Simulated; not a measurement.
A run of the program is set up as follows.

The input input.yaml:

```yaml
crystal:
  lattice:
    - [-1.9531, 1.9531, 6.06235]
    - [1.9531, -1.9531, 6.06235]
    - [1.9531, 1.9531, -6.06235]
  atoms:
    - { symbol: Eu, position: [0.0, 0.0, 0.0] }
    - { symbol: As, position: [0.6375, 0.6375, 0.0] }
    - { symbol: As, position: [0.3625, 0.3625, 0.0] }
    - { symbol: Fe, position: [0.75, 0.25, 0.5] }
    - { symbol: Fe, position: [0.25, 0.75, 0.5] }
hamiltonian:
  xc: pbesol
  pseudopotentials: { kind: paw }
kpoints:
  mp_grid: { grid: [10, 10, 10] }
scf:
  occupations: { method: fermi_dirac, width: 0.05 }
output:
  forces: true
  stress: true
  eigenvalues: true
```

Potentials or basis: built-in PAW.

Command:

```bash
$ dft run input.yaml --threads 2 --pin off --max-ram 5632MiB --backend cpu --events-out ev --progress --plain --runs-dir out
```

Q: What does it give for the band gap on the k mesh?

A: None (metal or under the smearing width).

Q: Predict the pressure.

A: -14.7 GPa.

Forces in eV/Å, atoms in the order of the input:
```
Eu   0.000  0.000  0.000
As   0.000  0.000  1.058
As   0.000  0.000 -1.058
Fe   0.000  0.000  0.000
Fe   0.000  0.000  0.000
```

Caveat: without U or exact exchange the f levels are misplaced, which can close gaps and shift moments and volumes; the PAW data sets come from PBE, with cores solved anew for the run's functional, which leaves a small shift of forces and pressure; forces of over 1 eV/Å show positions far from the minimum, so gaps and moduli don't describe the material at rest. Spin polarisation is off, so any magnetic state and its effect on volume and gap are missing.

Cost: the PBEsol single point behind this (5 atoms in its input) took 20 s of wall time on 2 threads of Arm Neoverse V1, with a peak memory of 0.63 GiB. The host was shared with other jobs. The program was a development build.
